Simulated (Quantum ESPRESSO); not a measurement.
## LaS under changes of volume

One of the cells (25.077 Å³/atom); the others are scaled copies at fixed shape and fractional positions:

```
CELL_PARAMETERS angstrom
0.00000 2.92700 2.92700
2.92700 0.00000 2.92700
2.92700 2.92700 0.00000
ATOMIC_POSITIONS crystal
La 0.00000 0.00000 0.00000
S 0.50000 0.50000 0.50000
```

```yaml
Program: Quantum ESPRESSO 7.5
Functional: PBE
Dispersion: D3(BJ)
Potentials_or_basis: PseudoDojo 0.4.1 SR PBE standard
Cutoff: 1497 eV
Density_cutoff: 5987 eV
k_mesh: 8 × 8 × 8
Occupations: fermi-dirac, width 0.05 eV
Spin: no spin polarisation
```

```tsv
volume (Å³/atom)	energy over the lowest point (meV/atom)	pressure (GPa)
23.572	14.61	4.4
24.074	4.13	2.3
24.575	0.00	0.4
25.077	1.49	-1.3
25.578	8.03	-2.8
26.080	19.06	-4.2
26.581	?	?
```

Problem. What does the run at 26.581 Å³/atom give?

Solution. Energy over the lowest point 34.13 meV/atom; pressure -5.4 GPa.

Worked out: A Birch-Murnaghan fit of order 3 (a polynomial in V^(-2/3)) to the other rows has its minimum at 24.68 Å³/atom with B0 = V·E''(V) = 86 GPa and B' = 4.6. It gives 34.08 meV/atom at 26.581 Å³/atom, against the run's 34.13, and -dE/dV = -5.4 GPa, against -5.4.

Energies are extrapolated to zero smearing.

Caveats: pairwise dispersion overbinds metals, which lowers pressure and volume.

Cost: 7 timed runs behind this (PBE+D3(BJ) single point; inputs of 2 atoms) took 89 s to 1.7 min of wall time each (median 91 s), on one thread of Arm Neoverse V1. Launch command: `OMP_NUM_THREADS=1 pw.x -in pw.in > pw.out`. The hosts were shared with other jobs.
